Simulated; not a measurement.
# AgBr: properties at the relaxed cell, part 2 of 2

This session takes AgBr and sets out to relax it again with other functionals.

DFT PBE, scalar-relativistic, plane waves, PAW. Earlier steps stand in the parts before. Steps at another level of theory say so in their titles or inputs.

## (3) Changing settings: lower_state_search off, preconditioner none

The COD entry's cell or inner coordinates are ideal or old and differ from later refinements, so a difference from it is no clean test against experiment.

input.yaml reads:

```yaml
crystal:
  lattice:
    - [0.0, 2.792072433, 2.792072433]
    - [2.792072433, 0.0, 2.792072433]
    - [2.792072433, 2.792072433, 0.0]
  atoms:
    - { symbol: Ag, position: [0.0, 0.0, 0.0] }
    - { symbol: Br, position: [0.5, 0.5, 0.5] }
basis:
  ecutwfc: 420
kpoints:
  mp_grid: { grid: [8, 8, 8] }
hamiltonian:
  xc: lda
scf:
  occupations: { method: gaussian, width: 0.02 }
  lower_state_search: "off"
  mixing: { preconditioner: none }
output:
  forces: true
  eigenvalues: true
  stress: true
```

Run with:

```bash
dft run input.yaml --threads 1 --pin off --max-ram 2560MiB --backend cpu --events-out ev --progress --plain --runs-dir out
```

Standard output, shortened:

```text
Warning: RAYON_NUM_THREADS=1 ignored (pool sized by the plan → 1); use --threads N
[...]
Pseudopotentials: kind: paw
Pseudopotential: Ag, paw, valence charge 19, recommended cutoff 420 eV (normal), Ag.paw
Pseudopotential: Br, paw, valence charge 7, recommended cutoff 420 eV (normal), Br.paw
Functional definition: SPW92
[...]
Crystal: 2 atoms, lattice volume = 43.532 Å³
Basis set: ecut = 420 eV, 869 PW (Γ)
Bands: 17, of which v1, the nominal top of the filled ones, is band 13 counted from 1 (12 counted from 0)
Symmetry: 48 space group operations
Space group: Fm-3m (ITA 225), of the structure as read, at distance tolerance 3.5e-5 Å
k-points: 29 of 512
[...]
SCF iter   1: F=—  HF=-10152.479781 eV  |F-HF|=—  |Δ(HF+E_count)|=         —  Δρ=9.77e-3  dr2=3.34e-2  ethr=1.77e-3  ⟨swp⟩=5.2  Hψ=2457  notcnv=0
[...]
SCF iter   6: F=-10152.471408 eV  HF=-10152.471408 eV  |F-HF|=3.56e-9  |Δ(HF+E_count)|=   1.80e-8  Δρ=5.00e-6  dr2=5.98e-9  ethr=3.85e-10  ⟨swp⟩=6.3  Hψ=2422  notcnv=0
[...]
SCF converged after 6 iterations
Free energy (F): -10152.471408 eV
[...]
E sigma→0 (E₀):  -10152.471408 eV
Fermi energy:    9.533843 eV
[...]
--- Forces (eV/Å), atoms counted from 1 ---
  atom   1  Ag    -0.00000000    -0.00000000    -0.00000000
  atom   2  Br    -0.00000000    -0.00000000     0.00000000
[...]
--- Stress (GPa, compression-positive) ---
       -0.007665      -0.000000       0.000000
        0.000000      -0.007665       0.000000
        0.000000       0.000000      -0.007665
  P = ⅓ Tr σ = -0.0077 GPa (-0.077 kbar)
--- Band table (eV; the first three rows and the last of 29) ---
  k-point 0: bands = ["-80.9607", "-44.5523", "-44.5523", "-44.5523", "-6.3703", "6.0937", "6.0937", "6.0937", "6.0959", "6.0959", "7.0995", "7.0995", "7.0995", "9.7239", "19.1809", "19.1809", "19.1809"]
[...]
```

Wall time 1.4 s (1 thread of Arm Neoverse V1, shared host); peak memory 0.28 GiB.

| run | ending | energy change | pressure (GPa) | gap (eV) | force (eV/Å) | cycles | time |
| --- | --- | --- | --- | --- | --- | --- | --- |
| step 2 | converged | 0 | 0.0 | 0.38 | 0.00 | - | 8 s |
| variant | converged | 0.0 meV/atom | 0.0 | 0.38 | 0.00 | 6 | 1.4 s |

The changed input (search for lower states and mixing) leaves the energy the same to the digits printed.

## (4) Relaxing with PBE+D3(BJ)

input.yaml reads:

```yaml
crystal:
  lattice:
    - [0.0, 2.9216612883, 2.9216612883]
    - [2.9216612883, 0.0, 2.9216612883]
    - [2.9216612883, 2.9216612883, 0.0]
  atoms:
    - { symbol: Ag, position: [0.0, 0.0, 0.0] }
    - { symbol: Br, position: [0.5, 0.5, 0.5] }
basis:
  ecutwfc: 420
kpoints:
  mp_grid: { grid: [8, 8, 8] }
hamiltonian:
  xc: pbe
  dispersion: d3bj
scf:
  occupations: { method: gaussian, width: 0.02 }
output:
  forces: true
  stress: true
  eigenvalues: true
relax:
  adjacent_minimum: "off"
  f_tol: 0.005
  max_steps: 50
  cell: { stress_tol: 0.05 }
```

Run with:

```bash
dft run input.yaml --threads 1 --pin off --max-ram 2560MiB --backend cpu --events-out ev --progress --plain --runs-dir out
```

Standard output:

```text
Warning: RAYON_NUM_THREADS=1 ignored (pool sized by the plan → 1); use --threads N
[... 4 set-up lines as earlier in the session ...]
Functional definition: PBE
  parameter kappa = 0.804
  parameter beta = 0.06672455060314922
  exchange = pbe_x(kappa = kappa, mu = beta*pi^2/3)
  correlation = pbe_c(beta = beta)
Crystal: 2 atoms, lattice volume = 49.879 Å³
Basis set: ecut = 420 eV, 941 PW (Γ), exchange–correlation on 60×60×60 points (8 copies of the dense FFT grid, shifted against one another)
Bands: 17, of which v1, the nominal top of the filled ones, is band 13 counted from 1 (12 counted from 0)
[... 2 set-up lines as earlier in the session ...]
k-points: 29 of 512
[... 7 set-up lines as earlier in the session ...]
Functional: x = pbe(κ = 0.804, μ = 0.2195149727645171), c = pbe(β = 0.06672455060314922)
SCF iter   1: F=—  HF=-10375.056469 eV  |F-HF|=—  |Δ(HF+E_count)|=         —  Δρ=3.07e-4  dr2=3.78e-5  ethr=1.77e-3  ⟨swp⟩=5.1  Hψ=2436  notcnv=0
preconditioner: auto → none  [insulator: Δε(μ)=0.687 eV  Ē_g=10.364 eV  σ=0.020 eV  W_gap=1.00  n_scr=14 (ndim 8)  ℏωp=22.3 eV  f_vac=0.028  D(μ)=0.00/eV (n_scr^D=0)  ε∞_Penn≈5.6]
SCF iter   2: F=—  HF=-10375.058084 eV  |F-HF|=—  |Δ(HF+E_count)|=   1.62e-3  Δρ=2.51e-4  dr2=1.82e-5  ethr=1.46e-7  ⟨swp⟩=4.1  Hψ=1573  notcnv=0
SCF iter   3: F=—  HF=-10375.058099 eV  |F-HF|=—  |Δ(HF+E_count)|=   1.48e-5  Δρ=9.47e-5  dr2=2.35e-6  ethr=7.01e-8  ⟨swp⟩=2.0  Hψ=838  notcnv=0
SCF iter   4: F=—  HF=-10375.058106 eV  |F-HF|=—  |Δ(HF+E_count)|=   7.37e-6  Δρ=4.29e-5  dr2=5.11e-7  ethr=9.04e-9  ⟨swp⟩=2.0  Hψ=712  notcnv=0
iter 5 did not close the SCF: its close was put off for the readings that it lacked (scf_convergence_deferred on its scf_iter line)
SCF iter   5: F=-10375.058108 eV  HF=-10375.058108 eV  |F-HF|=9.04e-8  |Δ(HF+E_count)|=   2.15e-6  Δρ=1.17e-5  dr2=4.54e-8  ethr=1.96e-9  ⟨swp⟩=2.0  Hψ=754  notcnv=0
SCF iter   6: F=-10375.058108 eV  HF=-10375.058108 eV  |F-HF|=2.09e-9  |Δ(HF+E_count)|=   1.16e-7  Δρ=3.66e-6  dr2=4.56e-9  ethr=1.75e-10  ⟨swp⟩=2.0  Hψ=1713  notcnv=0
SCF 1 converged in 6 iterations: F = -10375.058108 eV  dr2 = 4.56e-9
relax step   1: F+E_penalty+E_count = -10375.05810848 eV  Δ(F+E_penalty+E_count) = +0.000e0 eV  max|allowed force component| = 1.147e-29 eV/Å  Δτ_max = 0.0000 Å  P = -2.362 GPa  Ω = 49.879 Å³  (6 SCF iters, dr2 threshold 1.00e-7 eV, accepted)
Crystal: 2 atoms, lattice volume = 46.762 Å³
[... 2 set-up lines as earlier in the session ...]
iter 1 solved again at ethr=4.81e-6 eV; its pass at ethr=3.10e-3 eV (dr2=1.25e-3 eV) is discarded
SCF iter   1: F=—  HF=-10375.081242 eV  |F-HF|=—  |Δ(HF+E_count)|=         —  Δρ=1.26e-3  dr2=1.28e-3  ethr=4.81e-6  ⟨swp⟩=2.2  Hψ=3423  notcnv=0
preconditioner: auto → none  [insulator: Δε(μ)=0.668 eV  Ē_g=10.668 eV  σ=0.020 eV  W_gap=1.00  n_scr=14 (ndim 8)  ℏωp=23.0 eV  f_vac=0.018  D(μ)=0.00/eV (n_scr^D=0)  ε∞_Penn≈5.7]
SCF iter   2: F=—  HF=-10375.080888 eV  |F-HF|=—  |Δ(HF+E_count)|=   3.54e-4  Δρ=8.99e-4  dr2=2.30e-4  ethr=4.81e-6  ⟨swp⟩=2.0  Hψ=803  notcnv=0
SCF iter   3: F=—  HF=-10375.080846 eV  |F-HF|=—  |Δ(HF+E_count)|=   4.28e-5  Δρ=2.41e-4  dr2=3.58e-5  ethr=8.84e-7  ⟨swp⟩=2.1  Hψ=803  notcnv=0
SCF iter   4: F=—  HF=-10375.080844 eV  |F-HF|=—  |Δ(HF+E_count)|=   1.10e-6  Δρ=1.42e-4  dr2=7.90e-6  ethr=1.38e-7  ⟨swp⟩=2.4  Hψ=737  notcnv=0
SCF iter   5: F=—  HF=-10375.080844 eV  |F-HF|=—  |Δ(HF+E_count)|=   3.10e-7  Δρ=3.25e-5  dr2=4.11e-7  ethr=3.04e-8  ⟨swp⟩=2.2  Hψ=876  notcnv=0
SCF iter   6: F=-10375.080844 eV  HF=-10375.080844 eV  |F-HF|=3.35e-9  |Δ(HF+E_count)|=   1.92e-7  Δρ=3.43e-6  dr2=5.44e-9  ethr=7.69e-10  ⟨swp⟩=5.9  Hψ=2281  notcnv=0
SCF 2 converged in 6 iterations: F = -10375.080844 eV  dr2 = 5.44e-9
relax step   2: F+E_penalty+E_count = -10375.08084433 eV  Δ(F+E_penalty+E_count) = -2.274e-2 eV  max|allowed force component| = 3.155e-30 eV/Å  Δτ_max = 0.0000 Å  P = +0.288 GPa  Ω = 46.762 Å³  energy of the carried Pulay correction = +7.391e-4 eV  (6 SCF iters, dr2 threshold 2.00e-7 eV, accepted)
Crystal: 2 atoms, lattice volume = 47.082 Å³
iter 1 solved again at ethr=1.14e-7 eV; its pass at ethr=3.10e-3 eV (dr2=2.95e-5 eV) is discarded
SCF iter   1: F=—  HF=-10375.081016 eV  |F-HF|=—  |Δ(HF+E_count)|=         —  Δρ=1.25e-4  dr2=1.15e-5  ethr=1.14e-7  ⟨swp⟩=3.1  Hψ=3205  notcnv=0
preconditioner: auto → none  [insulator: Δε(μ)=0.672 eV  Ē_g=10.626 eV  σ=0.020 eV  W_gap=1.00  n_scr=14 (ndim 8)  ℏωp=23.0 eV  f_vac=0.022  D(μ)=0.00/eV (n_scr^D=0)  ε∞_Penn≈5.7]
SCF iter   2: F=—  HF=-10375.081012 eV  |F-HF|=—  |Δ(HF+E_count)|=   4.22e-6  Δρ=8.42e-5  dr2=2.01e-6  ethr=4.41e-8  ⟨swp⟩=2.0  Hψ=684  notcnv=0
SCF iter   3: F=—  HF=-10375.081012 eV  |F-HF|=—  |Δ(HF+E_count)|=   2.96e-7  Δρ=2.42e-5  dr2=3.71e-7  ethr=7.73e-9  ⟨swp⟩=2.1  Hψ=790  notcnv=0
SCF iter   4: F=-10375.081012 eV  HF=-10375.081012 eV  |F-HF|=1.27e-10  |Δ(HF+E_count)|=   3.79e-8  Δρ=8.72e-6  dr2=2.47e-8  ethr=7.69e-10  ⟨swp⟩=6.0  Hψ=2316  notcnv=0
SCF 3 converged in 4 iterations: F = -10375.081012 eV  dr2 = 2.47e-8
relax step   3: F+E_penalty+E_count = -10375.08101172 eV  Δ(F+E_penalty+E_count) = -1.674e-4 eV  max|allowed force component| = 3.629e-29 eV/Å  Δτ_max = 0.0000 Å  P = -0.038 GPa  Ω = 47.082 Å³  energy of the carried Pulay correction = +6.595e-4 eV  (4 SCF iters, dr2 threshold 2.00e-7 eV, accepted)
[... 1 set-up line as earlier in the session ...]
iter 1 solved again at ethr=5.09e-8 eV; its pass at ethr=3.10e-3 eV (dr2=1.32e-5 eV) is discarded
SCF iter   1: F=—  HF=-10375.080285 eV  |F-HF|=—  |Δ(HF+E_count)|=         —  Δρ=1.21e-4  dr2=1.17e-6  ethr=5.09e-8  ⟨swp⟩=4.2  Hψ=4129  notcnv=0
preconditioner: auto → none  [insulator: Δε(μ)=0.672 eV  Ē_g=10.627 eV  σ=0.020 eV  W_gap=1.00  n_scr=14 (ndim 8)  ℏωp=23.0 eV  f_vac=0.022  D(μ)=0.00/eV (n_scr^D=0)  ε∞_Penn≈5.7]
SCF iter   2: F=—  HF=-10375.080293 eV  |F-HF|=—  |Δ(HF+E_count)|=   7.88e-6  Δρ=5.60e-5  dr2=4.12e-7  ethr=4.51e-9  ⟨swp⟩=2.0  Hψ=867  notcnv=0
SCF iter   3: F=—  HF=-10375.080293 eV  |F-HF|=—  |Δ(HF+E_count)|=   2.94e-7  Δρ=2.64e-5  dr2=7.50e-8  ethr=1.58e-9  ⟨swp⟩=2.0  Hψ=690  notcnv=0
SCF iter   4: F=—  HF=-10375.080293 eV  |F-HF|=—  |Δ(HF+E_count)|=   7.43e-8  Δρ=4.06e-6  dr2=2.63e-9  ethr=2.88e-10  ⟨swp⟩=2.0  Hψ=868  notcnv=0
SCF iter   5: F=—  HF=-10375.080293 eV  |F-HF|=—  |Δ(HF+E_count)|=   2.43e-9  Δρ=1.36e-6  dr2=1.73e-10  ethr=1.01e-11  ⟨swp⟩=2.2  Hψ=689  notcnv=0
SCF iter   6: F=-10375.080293 eV  HF=-10375.080293 eV  |F-HF|=0.00e0  |Δ(HF+E_count)|=  4.66e-10  Δρ=7.93e-8  dr2=1.08e-12  ethr=1.00e-12  ⟨swp⟩=6.0  Hψ=2348  notcnv=0
SCF 4 converged in 6 iterations: F = -10375.080293 eV  dr2 = 1.08e-12
relax step   4: F+E_penalty+E_count = -10375.08029349 eV  Δ(F+E_penalty+E_count) = +7.182e-4 eV  max|allowed force component| = 2.524e-29 eV/Å  Δτ_max = 0.0000 Å  P = -0.034 GPa  Ω = 47.082 Å³  stress off target by 3.39e-2 GPa  SCF on the basis re-selected at this cell (its energy is not comparable with the rows above)  (6 SCF iters)
basis re-selected at this cell: Δ(F+E_penalty+E_count) = +7.182e-4 eV, ΔP = +0.004 GPa vs the last step (what re-selecting the basis moved, of the pressure what is left beyond the Pulay correction that the steps carried, after the strain that the cell walked since its last selection, with what the two solves' SCF thresholds leave and, on support functions, any second-order correction that the steps lacked; it is no measure of the basis error at this ecutwfc). This SCF's stress stands 3.39e-2 GPa from its target on what of the cell is left free (relax.cell.stress_tol is 5.00e-2 GPa) and its largest allowed force component is 2.52e-29 eV/Å (relax.f_tol is 5.00e-3 eV/Å): within both
SCF converged after 6 iterations
Free energy (F): -10375.080293 eV
Harris-Foulkes:  -10375.080293 eV  (|F-HF|=0.00e0)
Internal energy: -10375.080293 eV  (E = F + TS)
E sigma→0 (E₀):  -10375.080293 eV
Fermi energy:    8.617774 eV
--- Per-component energies (eV) ---
  E_band       = -360.171258
  E_kinetic    = 661.792101
  E_local      = -3318.690837  (includes V_loc(G=0)·N_el)
  E_nonlocal   = 153.891094
  E_hartree    = 1453.586926
  E_xc         = -447.603074
  E_vxc        = -336.143588  (∫ρ·V_xc dr)
  E_paw        = -6152.058855  (= ΣΔE_a)
  E_vpaw       = -428.194167  (= ΣTr[D̂ρ^β])
  E_aug_tail   = 0.000320  (compensation charges beyond the density's cutoff)
  E_ewald      = -2725.263428
  E_disp       = -0.734541  (pairwise vdW)
  E_smearing   = -0.000000  (= −TS)
  E_closure    = -0.000000  (closes the sum)
  Σ components = -10375.080293   (vs F -10375.080293, Δ=0.00e0)
--- Forces (eV/Å), atoms counted from 1 ---
  atom   1  Ag     0.00000000     0.00000000    -0.00000000
  atom   2  Br    -0.00000000     0.00000000    -0.00000000
  max |Σ_I F_I| component: 4.21e-29 eV/Å
--- Stress (GPa, compression-positive) ---
       -0.033868       0.000000      -0.000000
       -0.000000      -0.033868      -0.000000
       -0.000000      -0.000000      -0.033868
  P = ⅓ Tr σ = -0.0339 GPa (-0.339 kbar)
--- Band table (eV; the first three rows and the last of 29) ---
  k-point 0: bands = ["-81.8304", "-45.3612", "-45.3612", "-45.3612", "-6.8309", "5.4644", "5.4644", "5.4647", "5.4647", "5.4647", "6.3306", "6.3306", "6.3306", "8.9529", "18.2033", "18.2033", "18.2033"]
  k-point 1: bands = ["-81.8304", "-45.3614", "-45.3612", "-45.3612", "-6.7692", "5.0615", "5.0615", "5.1071", "5.5081", "5.5081", "5.9848", "6.8035", "6.8035", "9.8039", "16.8564", "17.8362", "17.8362"]
  k-point 2: bands = ["-81.8304", "-45.3621", "-45.3613", "-45.3613", "-6.6135", "4.0970", "4.5425", "4.5425", "5.6158", "5.6158", "5.9540", "7.5053", "7.5053", "11.1640", "15.4392", "16.5161", "16.5161"]
  k-point 28: bands = ["-81.8304", "-45.3624", "-45.3624", "-45.3619", "-6.3134", "4.0445", "4.2980", "4.2980", "5.8806", "5.8938", "5.9765", "5.9765", "6.7370", "12.0744", "15.4281", "15.9574", "15.9574"]
--- Relaxed structure (3 steps of the walk, 3 accepted, 1 SCFs on fresh bases) ---
  F+E_penalty+E_count = -10375.08029349 eV   max|allowed force component| = 2.524e-29 eV/Å   (the final SCF, on the basis selected at the relaxed cell)
  cell:  # Å, volume = 47.0822 Å³
    - [5.859677837829928e-34, 2.8659953579685995, 2.8659953579685995]
    - [2.8659953579685995, 2.292917414803016e-34, 2.8659953579685995]
    - [2.8659953579685995, 2.8659953579685995, -1.0190744065791183e-34]
  atoms:
    - { symbol: Ag, position: [1.7166406604423813e-36, -6.179906377574369e-36, -3.433281320884607e-36] }
    - { symbol: Br, position: [0.5000000000000001, 0.5000000000000001, 0.5000000000000001] }
```

It took 6.3 s on 1 thread of Arm Neoverse V1, shared host; peak memory 0.32 GiB.

Step by step:

```
step  energy from step 1 (eV/cell)  largest force component (eV/Å)  pressure (GPa)  volume (Å³)
   1                        0.0000                          0.0000           -2.36        49.88
   2                       -0.0227                          0.0000            0.29        46.76
   3                       -0.0229                          0.0000           -0.04        47.08
   4                       -0.0222                          0.0000           -0.03        47.08
```

Step 1 is the start. Step 4 repeats the geometry before it on a plane-wave basis chosen anew for that cell, so its energy need not be comparable with the rows above.

Lengths and angles in the start's conventional setting:

|  | before | after | change |
| --- | --- | --- | --- |
| a (Å) | 5.843 | 5.732 | -1.9 % |
| b (Å) | 5.843 | 5.732 | -1.9 % |
| c (Å) | 5.843 | 5.732 | -1.9 % |
| volume (Å³/atom) | 24.94 | 23.54 | -5.6 % |
| shortest distance (Å) | 2.922 | 2.866 | -1.9 % |
| space group (0.01 Å) | Fm-3m | Fm-3m | same |

Forces and stress were held to the start's 48 operations: a distortion of lower symmetry was not tested.

## (5) Changed: preconditioner kerker_dos

input.yaml reads:

```yaml
crystal:
  lattice:
    - [0.0, 2.865995358, 2.865995358]
    - [2.865995358, 0.0, 2.865995358]
    - [2.865995358, 2.865995358, 0.0]
  atoms:
    - { symbol: Ag, position: [0.0, 0.0, 0.0] }
    - { symbol: Br, position: [0.5, 0.5, 0.5] }
basis:
  ecutwfc: 420
kpoints:
  mp_grid: { grid: [8, 8, 8] }
hamiltonian:
  xc: pbe
  dispersion: d3bj
scf:
  occupations: { method: gaussian, width: 0.02 }
  mixing: { preconditioner: kerker_dos }
output:
  forces: true
  eigenvalues: true
  stress: true
```

Run with:

```bash
dft run input.yaml --threads 1 --pin off --max-ram 2560MiB --backend cpu --events-out ev --progress --plain --runs-dir out
```

Standard output, shortened:

```text
Warning: RAYON_NUM_THREADS=1 ignored (pool sized by the plan → 1); use --threads N
[...]
[... 4 set-up lines as earlier in the session ...]
[...]
Crystal: 2 atoms, lattice volume = 47.082 Å³
Basis set: ecut = 420 eV, 941 PW (Γ), exchange–correlation on 60×60×60 points (8 copies of the dense FFT grid, shifted against one another)
Bands: 17, of which v1, the nominal top of the filled ones, is band 13 counted from 1 (12 counted from 0)
[... 1 set-up line as earlier in the session ...]
Space group: Fm-3m (ITA 225), of the structure as read, at distance tolerance 3.6e-5 Å
k-points: 29 of 512
[...]
SCF iter   1: F=—  HF=-10375.078663 eV  |F-HF|=—  |Δ(HF+E_count)|=         —  Δρ=3.93e-4  dr2=4.27e-5  ethr=1.77e-3  ⟨swp⟩=5.1  Hψ=2452  notcnv=0
[...]
SCF iter   6: F=-10375.080293 eV  HF=-10375.080293 eV  |F-HF|=5.64e-10  |Δ(HF+E_count)|=   3.07e-8  Δρ=3.53e-6  dr2=4.89e-9  ethr=3.85e-10  ⟨swp⟩=5.0  Hψ=2042  notcnv=0
[...]
SCF converged after 6 iterations
Free energy (F): -10375.080293 eV
[...]
E sigma→0 (E₀):  -10375.080293 eV
Fermi energy:    8.617807 eV
[...]
--- Forces (eV/Å), atoms counted from 1 ---
  atom   1  Ag    -0.00000000     0.00000000     0.00000000
  atom   2  Br     0.00000000    -0.00000000     0.00000000
[...]
--- Stress (GPa, compression-positive) ---
       -0.033974       0.000000      -0.000000
        0.000000      -0.033974       0.000000
       -0.000000       0.000000      -0.033974
  P = ⅓ Tr σ = -0.0340 GPa (-0.340 kbar)
--- Band table (eV; the first three rows and the last of 29) ---
  k-point 0: bands = ["-81.8303", "-45.3611", "-45.3611", "-45.3611", "-6.8309", "5.4645", "5.4645", "5.4648", "5.4648", "5.4648", "6.3306", "6.3306", "6.3306", "8.9529", "18.2033", "18.2033", "18.2033"]
[...]
```

Run time: 1.5 s. Hardware: 1 thread of Arm Neoverse V1, shared host; peak memory 0.29 GiB.

| run | ending | energy change | pressure (GPa) | gap (eV) | force (eV/Å) | cycles | time |
| --- | --- | --- | --- | --- | --- | --- | --- |
| step 4 | converged | 0 | 0.0 | 0.67 | 0.00 | - | 6.3 s |
| variant | converged | 0.0 meV/atom | 0.0 | 0.67 | 0.00 | 6 | 1.5 s |

With the changed mixing the energy agrees within 0.5 meV/atom.

## (6) One structure, several functionals

Lengths are those of the vectors of the cell that was run.

| functional | a (Å) | b (Å) | c (Å) | volume (Å³/atom) | against the listed cell | gap on the mesh (eV) |
| --- | --- | --- | --- | --- | --- | --- |
| PBE | 4.132 | 4.132 | 4.132 | 24.94 | +5.5 % | 0.69 |
| LDA | 3.949 | 3.949 | 3.949 | 21.77 | -7.9 % | 0.38 |
| PBE+D3(BJ) | 4.053 | 4.053 | 4.053 | 23.54 | -0.4 % | 0.67 |

## (7) Results

The summary covers parts 1 to 2.

| quantity | value |
| --- | --- |
| step 3, run with lower_state_search off, preconditioner none (against step 2) | 0.0 meV/atom |
| step 5, run with preconditioner kerker_dos (against step 4) | 0.0 meV/atom |

The volumes rise in the order LDA, PBE+D3(BJ), PBE, over 14.6 %. PBE+D3(BJ) comes nearest to the reported cell (-0.4 %), which holds thermal expansion that these runs lack. Against the measured lattice constant a of AgBr, 5.7745 Å (299.15 K; a printed reference work, data compilation), the calculated 5.584 Å is off by -3.3 %. That is the cell relaxed with LDA. The calculation is for a static lattice.
